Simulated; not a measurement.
La2O3 (P-3m1) from a database structure was put through the program (plane waves). The cell was relaxed beforehand with r2SCAN.

The cell given to it:
```cif
data_structure
_symmetry_space_group_name_H-M 'P 1'
_symmetry_Int_Tables_number 1
_cell_length_a 7.2805
_cell_length_b 7.2805
_cell_length_c 9.1645
_cell_angle_alpha 102.381
_cell_angle_beta 102.381
_cell_angle_gamma 31.363
_cell_volume 246.47
loop_
_atom_site_label
_atom_site_type_symbol
_atom_site_fract_x
_atom_site_fract_y
_atom_site_fract_z
_atom_site_occupancy
La1 La 0.30686 0.30686 0.85985 1
La2 La 0.64019 0.64019 0.52651 1
La3 La 0.69314 0.69314 0.14015 1
La4 La 0.02648 0.02648 0.80681 1
La5 La 0.35981 0.35981 0.47349 1
La6 La 0.97352 0.97352 0.19319 1
O1 O 0.15982 0.15982 0.67351 1
O2 O 0.16665 0.16665 0.33332 1
O3 O 0.50686 0.50686 0.65982 1
O4 O 0.17352 0.17352 0.99315 1
O5 O 0.82648 0.82648 0.00685 1
O6 O 0.84018 0.84018 0.32649 1
O7 O 0.49314 0.49314 0.34018 1
O8 O 0.83335 0.83335 0.66668 1
O9 O 0.50000 0.50000 0.00000 1
```

Output, abridged:
```
scf.n_extra_bands = 7 over 60 filled bands (N_el = 120.0): the run solves 67 bands
Pseudopotential: La, paw, valence charge 11, recommended cutoff 420 eV (normal)
Pseudopotential: O, paw, valence charge 6, recommended cutoff 420 eV (normal)
Functional definition: HSE06
  parameter a = 0.25
  parameter omega = 0.11/bohr
  exchange = pbe_x - a*pbe_x_sr(omega) + a*exact_x_sr(omega)
  correlation = pbe_c
Crystal: 15 atoms, lattice volume = 246.472 Å³
Basis set: ecut = 420 eV, 4855 PW (Γ)
Symmetry: 4 space group operations
Space group: C2/m (ITA 12)
k-points: 14 of 32
[warm-up without exact exchange]
SCF 1 stopped early in 3 iterations: F = -42636.193443 eV  dr2 = 1.41e-3
[exact exchange on]
Exchange kernel: α = 0.2500, screened, ω = 0.2079 Å⁻¹, Wigner–Seitz truncation, v(0) = 1041.0426 eV·Å³, q-mesh 4×4×2
SCF 2 stopped early in 9 iterations: F = -42661.776187 eV  dr2 = 9.64e-7
hybrid outer 1: dexx = +1.072e-1 eV, tail = 3.20e-4 eV
SCF 3 converged in 8 iterations: F = -42661.770179 eV  dr2 = 8.09e-10
hybrid outer 2: dexx = +9.097e-6 eV, tail = 7.70e-8 eV, Δε = 4.89e-3 eV, ΔF = 2.13e-3 eV/Å
hybrid SCF converged: 2 outer / 17 inner (+3 warm-up)
Free energy (F): -42661.770179 eV
Fermi energy:    8.706283 eV
--- Per-component energies (eV) ---
  E_band       = -224.138841
  E_kinetic    = 2745.781595
  E_local      = -4605.855819
  E_nonlocal   = 987.996666
  E_hartree    = 1650.395024
  E_xc         = -1218.716496
  E_vxc        = -1397.193145
  E_exx        = -307.536496
  E_paw        = -33931.102790
  E_vpaw       = -640.604153
  E_ewald      = -7981.493008
  E_core_change = -1.260313
--- Forces (eV/Å), atoms counted from 1 ---
  atom   1  La    -0.16156      0.00000      0.09402
  atom   2  La    -0.16146      0.00000      0.09408
  atom   3  La      0.16156      0.00000    -0.09402
  atom   4  La      0.16143      0.00000    -0.09414
  atom   5  La      0.16146      0.00000    -0.09408
  atom   6  La    -0.16143      0.00000      0.09414
  atom   7  O       0.02109      0.00000    -0.01135
  atom   8  O       0.00011      0.00000      0.00015
  atom   9  O     -0.02119      0.00000      0.01134
  atom  10  O     -0.02120      0.00000      0.01129
  atom  11  O       0.02120      0.00000    -0.01129
  atom  12  O     -0.02109      0.00000      0.01135
  atom  13  O       0.02119      0.00000    -0.01134
  atom  14  O     -0.00011      0.00000    -0.00015
  atom  15  O       0.00000      0.00000      0.00000
--- Stress (GPa, compression-positive) ---
       -0.928758       0.000000      -0.299579
        0.000000      -1.440974       0.000000
       -0.299579       0.000000      -1.245364
  P = ⅓ Tr σ = -1.2050 GPa (-12.050 kbar)
--- Band table (eV; the first three rows and the last of 14) ---
  k-point 0: bands = […, 8.3165, 8.4597, 8.4598, 8.5441, 8.5443, 8.6120, 14.5349, 14.5350, 14.7654, 14.9331, …]
  k-point 1: bands = […, 8.3121, 8.3925, 8.3925, 8.5744, 8.5745, 8.7061, 14.6962, 14.6964, 14.9333, 15.1354, …]
  k-point 2: bands = […, 8.2666, 8.2822, 8.3712, 8.5252, 8.5446, 8.6505, 14.4182, 14.5736, 14.9465, 15.1884, …]
  k-point 13: bands = […, 8.2622, 8.2623, 8.3066, 8.3068, 8.4107, 8.4112, 14.5652, 14.5652, 15.2294, 15.2297, …]
```

Levels at the listed points, from bands.tsv (eV from the Fermi energy, bands near the gap, counted from 0):
```tsv
# k_distance	band_55	band_56	band_57	band_58	band_59	band_60	band_61	band_62	band_63
# fermi_ev = 8.706283
# [0, 0, 0] at k_distance = 0.000000
# [0.3333694588, -0.3333694588, 0] at k_distance = 1.064428
# [0.6666305412, 0.3333694588, 1] at k_distance = 2.129029
# [0.5, 0.5, 1] at k_distance = 2.661070
# [0, 0, 1.5] at k_distance = 3.173906
# [0.1666442324, -0.1666442324, 1.5] at k_distance = 3.705990
# [-0.1666442324, -0.8333557676, 0.5] at k_distance = 4.770547
# [-0.5, -0.5, 0.5] at k_distance = 5.834932
# [0, -0.5, 1] at k_distance = 6.756703
# [0, 0.5, 0.5] at k_distance = 8.433520
# [0.125, -0.375, -0.5] at k_distance = 10.241884
# levels_relative_to = fermi_ev
0.000	-0.247	-0.247	-0.162	-0.162	-0.094	5.829	5.829	6.059	6.227
1.064	-0.247	-0.247	-0.162	-0.162	-0.128	5.287	5.828	5.828	6.653
2.129	-0.247	-0.247	-0.162	-0.162	-0.128	5.287	5.828	5.828	6.653
2.661	-0.509	-0.459	-0.318	-0.159	-0.159	5.374	6.288	6.289	6.551
3.174	-0.314	-0.314	-0.132	-0.132	0.000	5.990	5.990	6.227	6.429
3.706	-0.400	-0.400	-0.305	-0.305	-0.236	5.858	5.858	5.873	6.522
4.771	-0.400	-0.400	-0.305	-0.305	-0.236	5.858	5.858	5.873	6.522
5.835	-0.444	-0.400	-0.399	-0.296	-0.295	5.859	5.859	6.523	6.523
6.757	-0.478	-0.394	-0.343	-0.343	0.000	5.546	5.546	6.227	6.428
8.434	-0.374	-0.374	-0.318	-0.084	-0.084	5.374	5.935	5.935	6.569
10.242	-0.416	-0.357	-0.337	-0.177	-0.023	5.437	5.781	6.068	6.556
```
In order the rows are Γ, C, C₂, Y₂, M₂, D, D₂, A, L₂, V₂, (1/8, -3/8, -1/2).

Problem. Write the input file that gave this output.

Solution.
```yaml
crystal:
  # lattice and atoms as above
kpoints:
  mp_grid: { grid: [4, 4, 2] }
  band_path:
    path:
      - [0.0, 0.0, 0.0]
      - [0.3333694588, -0.3333694588, 0.0]
      - [0.6666305412, 0.3333694588, 1.0]
      - [0.5, 0.5, 1.0]
      - [0.0, 0.0, 1.5]
      - [0.1666442324, -0.1666442324, 1.5]
      - [-0.1666442324, -0.8333557676, 0.5]
      - [-0.5, -0.5, 0.5]
      - [0.0, -0.5, 1.0]
      - [0.0, 0.5, 0.5]
      - [0.125, -0.375, -0.5]
    npoints: 1
hamiltonian:
  xc: hse06
scf:
  occupations: { method: fixed }
  n_extra_bands: 7
output:
  forces: true
  stress: true
  eigenvalues: true
```
A single point prints forces and stress when the output block asks for them. The exchange loop and the term E_exx show exact exchange. Keys that aren't typed take their defaults; thresholds and the kind of smearing can't be read off these lines.

Wall time 2.6 min on 1 × NVIDIA H100 80GB HBM3 with 2 threads of AMD EPYC 7R13 Processor (Zen 3), on a shared host, load about 1.5 per core; peak host memory 3.6 GiB.

Spin-unpolarised throughout; all numbers are computed.

Spin-orbit coupling is left out.

The stress of a hybrid is loosely converged in these runs.

The meshes of the hybrids are coarse, so their gaps aren't converged to the digits shown.
